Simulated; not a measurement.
Write the native input for the program that does the following.

* Task: single point
* Functional: PBE
* Potentials or basis: built-in PAW
* Cutoff: 420 eV (not typed: the program's choice for these potentials)
* k mesh: 7 × 7 × 7
* Occupations: gaussian, width 0.022 eV
* Spin: no spin polarisation

Crystal: SnS.

```xyz
4
Lattice="2.0740 -5.7400 0.0000 2.0740 5.7400 0.0000 0.0000 0.0000 4.1770" Properties=species:S:1:pos:R:3 pbc="T T T"
Sn    2.0740    4.3624    3.1327
Sn    2.0740   -4.3624    1.0442
S     2.0740    1.7335    3.1327
S     2.0740   -1.7335    1.0442
```

Measurements of this composition are mostly on another form, of space group No. 62.

One way to write it, as run:

input.yaml

```yaml
crystal:
  lattice:
    - [2.074, -5.74, 0.0]
    - [2.074, 5.74, 0.0]
    - [0.0, 0.0, 4.177]
  atoms:
    - { symbol: Sn, position: [0.12, 0.88, 0.75] }
    - { symbol: Sn, position: [0.88, 0.12, 0.25] }
    - { symbol: S, position: [0.349, 0.651, 0.75] }
    - { symbol: S, position: [0.651, 0.349, 0.25] }
hamiltonian:
  xc: pbe
  pseudopotentials: { kind: paw }
kpoints:
  mp_grid: { grid: [7, 7, 7] }
scf:
  occupations: { method: gaussian, width: 0.022 }
output:
  forces: true
  stress: true
  eigenvalues: true
```

Potentials or basis: built-in PAW.

Run with:

```sh
$ dft run input.yaml --threads 2 --pin off --max-ram 5632MiB --backend cpu --events-out ev --progress --plain --runs-dir out
```

Results of the run:

| Item | Value |
| --- | --- |
| Pressure | -1.4 GPa |
| Largest force | 0.427 eV/Å |
| Band gap on the k mesh | 0.85 eV, indirect (least direct gap 0.98 eV) |

Caveat: odd divisions of the mesh miss points on the zone boundary, where band edges often lie, so the gap on the mesh can be too wide; spin-orbit coupling is left out, which moves the levels of the heavy elements; the cell was measured hot, at 905 K.

Wall time 6.6 s on 2 threads of Intel(R) Xeon(R) Processor @ 2.70GHz, with other jobs on the host, peak memory 0.47 GiB.
